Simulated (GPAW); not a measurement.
Crystal: Cs2InAgCl6.

```
CELL_PARAMETERS angstrom
0.00000 5.23450 5.23450
5.23450 0.00000 5.23450
5.23450 5.23450 0.00000
ATOMIC_POSITIONS crystal
Cs 0.75000 0.75000 0.75000
Cs 0.25000 0.25000 0.25000
In 0.00000 0.00000 0.00000
Ag 0.50000 0.50000 0.50000
Cl 0.76021 0.76021 0.23979
Cl 0.23979 0.23979 0.76021
Cl 0.76021 0.23979 0.76021
Cl 0.23979 0.76021 0.76021
Cl 0.23979 0.76021 0.23979
Cl 0.76021 0.23979 0.23979
```

Base run:

| Quantity | Value |
| --- | --- |
| Program | GPAW 26.7.0 |
| Functional | PBEsol |
| Potentials or basis | PAW data sets generated in the run's folder for this functional |
| Cutoff | 600 eV |
| Basis | pw |
| k mesh | 4 × 4 × 4 |
| Occupations | fermi-dirac, width 0.05 eV |
| Spin | no spin polarisation |
| Hubbard terms | Ag d U = 2 eV |

Its results: band gap on the k mesh 1.33 eV, direct; pressure -0.3 GPa; largest force 0.252 eV/Å.

Problem. The run is repeated on the same cell with these changes: hubbard terms from Ag d U = 2 eV to Ag d U = 3 eV. What comes out?

Solution. Band gap on the k mesh 1.47 eV, direct; pressure -0.3 GPa; largest force 0.230 eV/Å.

Caveats: spin-orbit coupling is left out, which moves the levels of the heavy elements.

Time and hardware: two timed runs behind this (PBEsol+U single point; inputs of 10 atoms) took 2.3 min of wall time each, on one thread of Arm Neoverse V2. The hosts were shared with other jobs.
